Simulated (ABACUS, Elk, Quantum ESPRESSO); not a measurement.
# 12 crystals, 3 set-ups of PBE: the equilibrium volume

The same calculation (PBE, Γ-centred k mesh with a spacing near 0.25 Å⁻¹, Fermi-Dirac smearing of 0.05 eV, no spin-orbit coupling) was run on each cell with:

- A: Quantum ESPRESSO, SSSP 1.3 efficiency PBE, cutoffs 748 to 816 eV
- B: ABACUS, PseudoDojo NC SR 0.4.1 PBE standard, cutoffs 789 to 1184 eV
- C: Elk, APW+lo, large basis, all-electron

Volumes are energy minima over scaled cells at fixed shape and fractions. Not every cell is the stable form of its formula. Spin polarisation and spin-orbit coupling are off unless named.

| crystal | A (Å³/atom) | B (Å³/atom) | C (Å³/atom) |
| --- | --- | --- | --- |
| BN (P6_3mc, 4 atoms) | 5.955 | 5.962 | 5.970 |
| RuAl (Pm-3m) | 13.536 | 13.549 | 13.550 |
| BAs (F-43m) | 13.973 | 13.903 | 13.904 |
| CaO (Fm-3m) | 14.093 | 14.056 | 14.090 |
| Pt (Fm-3m) | 15.618 | 15.623 | 15.656 |
| MgS (Fm-3m) | 17.802 | 17.897 | 17.879 |
| Ta (Im-3m) | 18.230 | 18.243 | 18.240 |
| As (R-3m, 2 atoms) | 22.650 | 22.639 | 22.616 |
| Sn (I4_1/amd, 2 atoms) | 28.449 | 28.453 | 28.422 |
| PbSe (Fm-3m) | 30.053 | 30.038 | 30.060 |
| BiTe (Fm-3m) | 34.368 | 34.532 | 34.536 |
| PbTe (Fm-3m) | 35.385 | 35.436 | 35.446 |

Q: Which set-up lies closest to the all-electron result, and which farthest?

A: Closest is B (ABACUS, PseudoDojo NC SR 0.4.1 PBE standard), farthest A (Quantum ESPRESSO, SSSP 1.3 efficiency PBE); B is the nearer of the two in 9 of 12 crystals. Against the all-electron result, the mean absolute deviation is A 0.21, B 0.09 %. The largest single deviation is +0.50 %, for BAs in A. The figures use the values as printed. The all-electron reference has errors of its own basis, so a deviation may be partly its. Meshes of this size aren't converged for metals, which the comparison doesn't need. The functional is the same throughout, so these differences measure potentials, basis sets and numerical settings.

The poorer mean of the SSSP set-up comes largely from BAs, MgS and BiTe, while for CaO, Sn and PbSe it is the closer of the two. Its errors differ in sign, too large a volume for BAs and too small for MgS and BiTe, which points to individual potentials rather than a common bias. The likely source is limited transferability: a pseudised core reproduces the atom's scattering well in some bonding environments and less well in others. Elemental As shows a much smaller deviation than BAs, so the arsenic potential can't be blamed from these data alone.

A volume error is roughly a spurious pressure divided by the bulk modulus. The deviation in stiff, covalent BAs therefore probably reflects a larger pressure error than the similar relative one in softer BiTe. For Pt, both pseudopotential set-ups fall below the all-electron volume by nearly the same amount, so their mutual agreement is no proof of accuracy. PBE's own error against measured volumes is usually larger than any of these differences.

Wall time of the runs: PBE equation of state in Quantum ESPRESSO (12 runs), 40 s to 5.7 min each on one thread. They ran on various AMD EPYC, Arm Neoverse and Intel Xeon processors. The hosts were shared with other jobs. Quantum ESPRESSO was version 7.5.
